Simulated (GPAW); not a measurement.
# CuCl2 (I4/mmm) in GPAW: a series of runs

The runs below take CuCl2 through single point, with PBE, r2SCAN.

Everything below comes from runs of GPAW 26.7.0. Logs are shortened: lines on timing, memory, paths and dates and some standing lists are left out, and cuts for length are marked. The log counts tension as positive stress, the text compression.

## (1) The crystal as given

The structure is tetragonal, space group I4/mmm (No. 139). Conventional cell: a = 4.510 Å, b = 4.510 Å, c = 13.720 Å, α = 90.00°, β = 90.00°, γ = 90.00°. Around Cu (site symmetry 4/mmm) lie 4 Cl at 2.25 Å. Cl (site symmetry mmm) has 2 Cu at 2.25 Å as nearest neighbours.

Measurements of this composition are mostly on another form, of space group No. 12.

## (2) Single point, PBE

Contents of run.py:

```python
from ase import Atoms
from ase.dft.bandgap import bandgap
from ase.io import write
from ase.units import GPa
from gpaw import GPAW, PW

atoms = Atoms(['Cu', 'Cl', 'Cl'],
              cell=[[-2.254859, 2.254859, 6.859903],
                    [2.254859, -2.254859, 6.859903],
                    [2.254859, 2.254859, -6.859903]],
              scaled_positions=[[0.0, 0.0, 0.0],
                                [0.0, 0.5, 0.5],
                                [0.5, 0.0, 0.5]],
              pbc=True)

calc = GPAW(mode=PW(400),
            xc='PBE',
            kpts={'size': (7, 7, 7), 'gamma': True},
            occupations={'name': 'fermi-dirac', 'width': 0.05},
            nbands=25,
            maxiter=120,
            txt='gpaw.txt')
atoms.calc = calc
energy = atoms.get_potential_energy()
forces = atoms.get_forces()
stress = atoms.get_stress()
calc.write('gs.gpw')
write('result.traj', atoms)
print(f'Energy: {energy:.6f} eV')
print('Forces (eV/A):')
print(forces.round(4))
print('Stress (GPa):', (stress / GPa).round(3))
print('Fermi level:', round(calc.get_fermi_level(), 4), 'eV')
print(f'Gap: {bandgap(calc)[0]:.4f} eV, direct: {bandgap(calc, direct=True)[0]:.4f} eV')
```

Potentials or basis: GPAW PAW data sets (gpaw-data 1.2.1), pw.

Started as:

```bash
$ OMP_NUM_THREADS=1 python run.py
```

gpaw.txt:

```text
__  _  _
 | _ |_)|_||  |
 |__||  | ||/\| - 26.7.0

Input parameters:
  mode=PW(ecut=400.0),
  kpts=MonkhorstPack(size=(7, 7, 7), gamma=True),
  maxiter=120,
  nbands=25,
  occupations=Occupations(name='fermi-dirac', width=0.05),
  xc=XC(name='PBE')

Diagonalizing LCAO Hamiltonian
Converting LCAO to pw mode

         Cl
       Cu   Cl

Atoms  # Å, Bohr magnetons
|   | symbol |        x |        y |        z |    initial magnetic moments |
|---|--------|----------|----------|----------|-----------------------------|
| 0 |     Cu | 0.000000 | 0.000000 | 0.000000 | ( 0.0000,  0.0000,  0.0000) |
| 1 |     Cl | 2.254859 | 0.000000 | 0.000000 | ( 0.0000,  0.0000,  0.0000) |
| 2 |     Cl | 0.000000 | 2.254859 | 0.000000 | ( 0.0000,  0.0000,  0.0000) |

Unit cell  # Å
| periodic |         x |         y |         z |  lengths |     angles |
|----------|-----------|-----------|-----------|----------|------------|
|      yes | -2.254859 |  2.254859 |  6.859903 | 7.564856 | 145.316523 |
|      yes |  2.254859 | -2.254859 |  6.859903 | 7.564856 | 145.316523 |
|      yes |  2.254859 |  2.254859 | -6.859903 | 7.564856 |  49.863082 |

Number of symmetries: 16
Symmetry operations  # r_c * U_cc + t_c -> r_c
|    | kind |            matrix            |
|----|------|------------------------------|
|  0 |  σ   |  1, 1, 1,  0, 0,-1,  0,-1, 0 |
|  1 |  C4  |  1, 1, 1,  0, 0,-1, -1, 0, 0 |
|  2 |  E   |  1, 0, 0,  0, 1, 0,  0, 0, 1 |
|  3 |  σ   |  1, 0, 0,  0, 1, 0, -1,-1,-1 |
|  4 |  σ   |  0, 1, 0,  1, 0, 0,  0, 0, 1 |
|  5 |  C2  |  0, 1, 0,  1, 0, 0, -1,-1,-1 |
|  6 |  C2  |  0, 0, 1, -1,-1,-1,  1, 0, 0 |
|  7 |  S4  |  0, 0, 1, -1,-1,-1,  0, 1, 0 |
|  8 |  C4  |  0, 0,-1,  1, 1, 1,  0,-1, 0 |
|  9 |  σ   |  0, 0,-1,  1, 1, 1, -1, 0, 0 |
| 10 |  σ   |  0,-1, 0, -1, 0, 0,  1, 1, 1 |
| 11 |  C2  |  0,-1, 0, -1, 0, 0,  0, 0,-1 |
| 12 |  C2  | -1, 0, 0,  0,-1, 0,  1, 1, 1 |
| 13 |  i   | -1, 0, 0,  0,-1, 0,  0, 0,-1 |
| 14 |  S4  | -1,-1,-1,  0, 0, 1,  1, 0, 0 |
| 15 |  C2  | -1,-1,-1,  0, 0, 1,  0, 1, 0 |

BZ-sampling:
  Number of BZ points: 343
  Number of IBZ points: 40

  Monkhorst-Pack size: [7, 7, 7]
  Monkhorst-Pack shift: [0, 0, 0]

K-points  # in reciprocal-cell coordinates
|     |                                coordinates |     weight |
|-----|--------------------------------------------|------------|
|   0 | (  0.00000000,   0.00000000,   0.00000000) | 0.00291545 |
|   1 | (  0.14285714,  -0.14285714,   0.00000000) | 0.01166181 |
|   2 | (  0.14285714,  -0.14285714,   0.14285714) | 0.01166181 |
|   3 | (  0.14285714,   0.00000000,   0.00000000) | 0.02332362 |
|   4 | (  0.14285714,   0.14285714,  -0.14285714) | 0.00583090 |
|   5 | (  0.28571429,  -0.28571429,   0.00000000) | 0.01166181 |
|   6 | (  0.28571429,  -0.28571429,   0.14285714) | 0.02332362 |
|   7 | (  0.28571429,  -0.28571429,   0.28571429) | 0.01166181 |
|   8 | (  0.28571429,  -0.14285714,   0.00000000) | 0.04664723 |
|   9 | (  0.28571429,  -0.14285714,   0.14285714) | 0.02332362 |
| ... |                                            |            |
|  39 | (  0.42857143,   0.42857143,   0.42857143) | 0.02332362 |

Plane wave coefficients: 2591
Cutoff: 400.0 eV

Spin-components: 1 (collinear spins)
Bands:           25
Projectors:      16
Spin-degeneracy: 2
Datatype:        complex128

Parallelization:
  kpt:    1
  domain: 1
  band:   1

Density:
  Valence electrons: 25.0
  Components: 1
  Grid points: [35 35 35]
  Charge: 0.0  # |e|

Potential:
  Grid points: [35 35 35]

species:
  Cu:
    name:    Copper
    Z:       29.0
    valence: 11
    core:    18
    charge:  0.0  # [|e|]
    compensation charges:
      type: gauss
      rc: 0.33  # [Å]
      lmax: 2
    cutoffs:
      filter: 2.06  # [Å]
      core: 2.43  # [Å]
    projectors
    | kind |    occ | energy [eV] | rcut [Å] |
    |------|--------|-------------|----------|
    |   4s |  1.000 |      -4.609 |    1.164 |
    |   4p |  0.000 |      -0.698 |    1.164 |
    |   3d | 10.000 |      -5.039 |    1.058 |
    |    s |        |      22.603 |    1.164 |
    |    p |        |      26.513 |    1.164 |
    |    d |        |      22.172 |    1.058 |

    Using partial waves for Cu as LCAO basis

  Cl:
    name:    Chlorine
    Z:       17.0
    valence: 7
    core:    10
    charge:  0.0  # [|e|]
    compensation charges:
      type: gauss
      rc: 0.25  # [Å]
      lmax: 2
    cutoffs:
      filter: 1.40  # [Å]
      core: 1.49  # [Å]
    projectors
    | kind |    occ | energy [eV] | rcut [Å] |
    |------|--------|-------------|----------|
    |   3s |  2.000 |     -20.689 |    0.794 |
    |   3p |  5.000 |      -8.594 |    0.794 |
    |    s |        |       6.523 |    0.794 |
    |    p |        |      18.617 |    0.794 |
    |    d |        |       0.000 |    0.794 |

    Using partial waves for Cl as LCAO basis

Reference energy: -70131.350633  # eV

eigensolver:
  PPCG
  Converge bands: occupied
  niter=2

density mixing:
  MSR1-Mixer
  Pratt-step length: 0.05
  Maximum mixing coefficient: 0.75
  Old densities: 10
  SVD Regularization: 0.005
  Good broyden scale: 1.0
  Trust region scale: 1.0
  Backstep threshold: 4.0
  History deletion threshold: 6.0
  Fourier metric: weight=20.0, sigma=0.015

occupation numbers:
  Fermi-Dirac:
    width: 0.0500  # eV

poisson solver:
  ecut: 3200.0  # eV

xc functional:
  name: PBE with 2 nearest neighbor stencil

convergence criteria:
- Maximum [total energy] change in last 3 cyles: 0.0005 eV / valence electron
- Maximum integral of absolute [dens]ity change: 0.0001 electrons / valence electron
- Maximum integral of absolute [eigenst]ate change: 4e-08 eV^2 / valence electron
maximum number of iterations: 120

SCF iterations
|iter     | |      energy | eigst |  dens |
|---------|-|-------------|-------|-------|
|iter:   1| |  -10.329030 | -0.08 |       |
|iter:   2| |   -9.376121 | -1.30 | -1.06 |
|iter:   3| |   -8.085698 | -1.06 | -1.15 |
|iter:   4| |   -8.034067 | -2.45 | -1.59 |
|iter:   5| |   -8.124198 | -1.96 | -1.66 |
|iter:   6| |   -8.005142 | -2.50 | -1.63 |
|iter:   7| |   -8.002417 | -3.60 | -2.30 |
|iter:   8| |   -8.002620c| -4.84 | -2.95 |
|iter:   9| |   -8.002406c| -5.38 | -3.20 |
|iter:  10| |   -8.002430c| -6.94 | -3.71 |
|iter:  11| |   -8.002445c| -7.48c| -4.03c|

Converged in 11 steps
Energy contributions relative to reference atoms: (reference = -70131.350633)

Energy contributions:
  Kinetic:          -1.252287
  Coulomb:          -0.877254
  Zero:              0.212495
  External:          0.000000
  Xc:               -6.072873
  Entropy:          -0.025052
  Spinorbit:         0.000000
  ----------------------------
  Free energy:      -8.014971
  Extrapolated:     -8.002445

dipole moment: (-21.746324, 12.048945, -14.751050)  # |e|*Ang

Fermi level: -2.817
Eigenvalues  # (at kpt = [0.000, 0.000, 0.000])
| band index |      eig [eV] | occ [0-2] |
|------------|---------------|-----------|
|          0 |       -17.465 |     2.000 |
|        ... |               |           |
|          5 |        -4.840 |     2.000 |
|          6 |        -4.487 |     2.000 |
|          7 |        -4.391 |     2.000 |
|          8 |        -4.391 |     2.000 |
|          9 |        -4.168 |     2.000 |
|         10 |        -3.830 |     2.000 |
|         11 |        -3.516 |     2.000 |
|         12 |        -3.516 |     2.000 |
|         13 |         0.333 |     0.000 |
|         14 |         2.898 |     0.000 |
|         15 |         5.075 |     0.000 |
|         16 |         6.147 |     0.000 |
|         17 |         7.326 |     0.000 |
|         18 |         7.326 |     0.000 |
|         19 |         7.596 |     0.000 |
|         20 |         8.367 |     0.000 |
|        ... |               |           |
|         24 |        11.227 |     0.000 |

No gap
No difference between direct/indirect transitions

Forces  # eV/Ang
|        x |        y |       z |
|----------|----------|---------|
| -0.00000 | -0.00000 | 0.00000 |  # Cu   0
|  0.00000 |  0.00000 | 0.00000 |  # Cl   1
|  0.00000 |  0.00000 | 0.00000 |  # Cl   2

Stress tensor  # eV/Ang^3
|         x |         y |         z |
|-----------|-----------|-----------|
| -0.000423 |  0.000000 | -0.000000 |
|  0.000000 | -0.000423 | -0.000000 |
| -0.000000 | -0.000000 |  0.005076 |

# Writing to gs.gpw (mode='')
```

Run time: 1.9 min. Hardware: 1 thread of Arm Neoverse V1, shared host; peak memory 0.24 GiB.

The run converged, but some of its settings lie outside the range that counts as converged, so its numbers aren't taken as properties of the crystal.

What came out:

- Free energy: -8.0150 eV
- Pressure: -0.2 GPa
- Band gap on the k mesh: none (metal or under the smearing width)

Caveat: with these Cu and Au data sets, volumes or pressures lay over 1.5 % or 2 GPa off other programs in two to four cells of ten; the cutoff is short for stress and forces, so pressures can be off by a GPa or more; an odd number of electrons without spin polarisation forces a metal; a magnetic or distorted state may lie lower; the run has no spin polarisation; semilocal functionals often make such compounds metallic where correlation or magnetic order opens a gap, which also shifts bond lengths; the program warned that so skewed a cell can give wrong results.

## (3) Single point, r2SCAN

Contents of run.py:

```python
from ase.dft.bandgap import bandgap
from ase.io import read, write
from ase.units import GPa
from gpaw import GPAW, PW

atoms = read('CuCl2.xyz')

calc = GPAW(mode=PW(500),
            xc='MGGA_X_R2SCAN+MGGA_C_R2SCAN',
            kpts={'size': (7, 7, 7), 'gamma': True},
            occupations={'name': 'fermi-dirac', 'width': 0.05},
            nbands=25,
            maxiter=120,
            txt='gpaw.txt')
atoms.calc = calc
energy = atoms.get_potential_energy()
forces = atoms.get_forces()
stress = atoms.get_stress()
calc.write('gs.gpw')
write('result.traj', atoms)
print(f'Energy: {energy:.6f} eV')
print('Forces (eV/A):')
print(forces.round(4))
print('Stress (GPa):', (stress / GPa).round(3))
print('Fermi level:', round(calc.get_fermi_level(), 4), 'eV')
print(f'Gap: {bandgap(calc)[0]:.4f} eV, direct: {bandgap(calc, direct=True)[0]:.4f} eV')
```

Contents of CuCl2.xyz:

```xyz
3
Lattice="-2.2548590000 2.2548590000 6.8599030000 2.2548590000 -2.2548590000 6.8599030000 2.2548590000 2.2548590000 -6.8599030000" Properties=species:S:1:pos:R:3 pbc="T T T"
Cu     0.0000000000      0.0000000000      0.0000000000
Cl     2.2548590000      0.0000000000      0.0000000000
Cl     0.0000000000      2.2548590000      0.0000000000
```

Potentials or basis: GPAW PAW data sets (gpaw-data 1.2.1), pw.

Started as:

```bash
$ OMP_NUM_THREADS=1 python run.py
```

Run time: 7.5 min. Hardware: 1 thread of Arm Neoverse V2, shared host; peak memory 0.41 GiB.

Results (log left out):

* Free energy: -22.7017 eV
* Pressure: -0.2 GPa
* Band gap on the k mesh: none (metal or under the smearing width)

Levels at points of the mesh, in eV from the Fermi level:
| k point | band 9 | band 10 | band 11 | band 12 | band 13 | band 14 | band 15 | band 16 | band 17 | band 18 |
| --- | --- | --- | --- | --- | --- | --- | --- | --- | --- | --- |
| (0.00, 0.00, 0.00) | -1.69 | -1.51 | -1.15 | -0.78 | -0.78 | 3.66 | 6.35 | 8.50 | 9.61 | 10.73 |

Caveat: with these Cu and Au data sets, volumes or pressures lay over 1.5 % or 2 GPa off other programs in two to four cells of ten; the cutoff is short for stress and forces, so pressures can be off by a GPa or more; the PAW data sets were made with another functional, which shifts forces and pressure a little; an odd number of electrons without spin polarisation forces a metal; a magnetic or distorted state may lie lower; the run has no spin polarisation; semilocal functionals often make such compounds metallic where correlation or magnetic order opens a gap, which also shifts bond lengths; the program warned that so skewed a cell can give wrong results.
